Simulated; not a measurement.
**Pb on a Si site in SiO2**

Level of theory: PBE, no spin polarisation, scalar-relativistic; plane waves to 420 eV (PAW set soft_2), k-mesh 2×2×2 shifted by half a step.

The relaxed host crystal (Kohn–Sham gap 5.74 eV):

```yaml
crystal:
  lattice:
    - [-2.51315, 2.51315, 3.68587]
    - [2.51315, -2.51315, 3.68587]
    - [2.51315, 2.51315, -3.68587]
  atoms:
    - { symbol: Si, position: [0.00000, 0.00000, 0.00000] }
    - { symbol: Si, position: [0.75000, 0.25000, 0.50000] }
    - { symbol: O, position: [0.37500, 0.21748, 0.34248] }
    - { symbol: O, position: [0.96748, 0.62500, 0.84248] }
    - { symbol: O, position: [0.78252, 0.12500, 0.15752] }
    - { symbol: O, position: [0.87500, 0.03252, 0.65752] }
```

Supercell of 24 atoms, rows of the matrix [[-1,1,0],[-1,-1,-2],[-1,-1,0]] times the cell vectors; Pb on a Si site at (0.000, 0.000, 0.000) in fractions of the cell above. Atoms are relaxed at the host's cell. The cell loses 1 of its 8 Si, so this is a heavily doped crystal.

Task: How does the lattice relax around the defect, and where do the electrons go?

Result: Distances from the Pb atom (Å), by shell of the perfect crystal:

```
shell  perfect crystal  relaxed, charge 0
  4 O             1.63               2.06
 4 Si             3.12               3.22
```

| charge | gap of the cell on the mesh (eV) | carriers |
| --- | --- | --- |
| 0 | 2.89 | none in the bands |

On this mesh the host's own supercell has a gap of 6.68 eV.

Formation energy of the neutral defect: 7.40 eV, taking atoms from and to the elements' standard states (no corrections for gases), so it belongs to those chemical potentials alone.

Relaxed cell at charge 0:

```
SiO2 Pb_Si charge 0
1.0
     5.0263   -5.0263    0.0000
    -5.0263   -5.0263    0.0000
     0.0000    0.0000   -7.3717
Pb Si O
1 7 16
Direct
  0.5000 0.5000 0.0000
  0.0000 0.5000 0.5339
  0.0000 0.0000 0.0000
  0.5000 0.0000 0.4661
  0.7720 0.2641 0.2653
  0.2641 0.2280 0.7347
  0.2280 0.7359 0.2653
  0.7359 0.7720 0.7347
  0.9290 0.3171 0.4183
  0.4636 0.2670 0.8383
  0.4249 0.8207 0.3474
  0.8960 0.8480 0.8720
  0.8480 0.1040 0.1280
  0.3171 0.0710 0.5817
  0.2670 0.5364 0.1617
  0.8207 0.5751 0.6526
  0.7330 0.4636 0.1617
  0.1793 0.4249 0.6526
  0.1520 0.8960 0.1280
  0.6829 0.9290 0.5817
  0.5751 0.1793 0.3474
  0.1040 0.1520 0.8720
  0.0710 0.6829 0.4183
  0.5364 0.7330 0.8383
```

Caveats: semilocal functionals make gaps too small, which shifts levels too; small supercell, so energies and levels can be off by tenths of an eV; the atoms kept the symmetry of the start, so a distorted state could lie lower.

Pb replaces Si isovalently: its four valence electrons fill the bonding states with oxygen, leaving no carriers in the bands, as expected for Pb(IV). The larger ion pushes its oxygen shell out from 1.63 to 2.06 Å, while the Si shell moves only from 3.12 to 3.22 Å. The framework therefore takes up the misfit mainly by closing the Pb–O–Si angles, a soft mode in silica, rather than by stretching the strong Si–O bonds.

The gap falls from 6.68 to 2.89 eV on the same mesh, probably because an empty Pb 6s–O 2p antibonding state drops below the host conduction band. Relativistic contraction stabilises the 6s shell, which also makes Pb(IV) oxidising. Much of the 7.40 eV formation energy probably reflects the exchange of strong Si–O bonds for weaker Pb–O bonds, with elemental Si as the product, so it is no measure of strain alone. Whether the low-lying empty state traps an electron remains open without a negatively charged cell.

Time and hardware: 4 of the runs behind this (inputs of 6 to 24 atoms) took 0.98 to 6.5 s of wall time each, on 8 threads of Intel Xeon 6975P-C (Granite Rapids). Among them: PBE single point (24 atoms), 0.98 s; PBE cell relaxation (6 atoms), 5.1 s; PBE relaxation (24 atoms), 6.5 s. Launch command: `dft run input.yaml --threads 8 --pin off --max-ram 16384MiB --backend cpu --events-out ev --progress --plain --runs-dir out`. The times give a sense of scale, and aren't a controlled comparison. The machines were shared with other jobs. The program was a development build.
